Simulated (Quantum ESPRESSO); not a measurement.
**CaIn under changes of volume**

One of the cells (28.386 Å³/atom); the others are scaled copies at fixed shape and fractional positions:

```
In Ca
1.0
     3.84337    0.00000    0.00000
     0.00000    3.84337    0.00000
     0.00000    0.00000    3.84337
In Ca
1 1
Direct
  0.50000 0.50000 0.50000
  0.00000 0.00000 0.00000
```

The cell comes from a database or a generator and needn't be the stable form of this composition.

| Quantity | Value |
| --- | --- |
| Program | Quantum ESPRESSO 7.5 |
| Functional | PBE |
| Potentials or basis | SSSP 1.3 efficiency PBE |
| Cutoff | 748 eV |
| Density cutoff | 5987 eV |
| k mesh | 7 × 7 × 7 |
| Occupations | fermi-dirac, width 0.05 eV |
| Spin | no spin polarisation |

```csv
volume (Å³/atom),energy over the lowest point (meV/atom),pressure (GPa)
26.683,18.97,3.1
27.251,9.66,2.1
27.818,3.60,1.3
28.386,0.48,0.5
28.954,0.00,-0.2
29.521,1.90,-0.9
30.089,?,?
```

Question: What does the run at 30.089 Å³/atom give?

Answer: Energy over the lowest point 5.94 meV/atom; pressure -1.4 GPa.

Worked out: A Birch-Murnaghan fit of order 3 (a polynomial in V^(-2/3)) to the other rows has its minimum at 28.78 Å³/atom with B0 = V·E''(V) = 35 GPa and B' = 4.2. It gives 5.96 meV/atom at 30.089 Å³/atom, against the run's 5.94, and -dE/dV = -1.4 GPa, against -1.4.

Energies are extrapolated to zero smearing.

Time and hardware: 7 timed runs behind this (PBE single point; inputs of 2 atoms) needed 20 to 22 s of wall time each (median 22 s), on one thread of Arm Neoverse V2. Launch command: `OMP_NUM_THREADS=1 pw.x -in pw.in > pw.out`. The hosts were shared with other jobs.
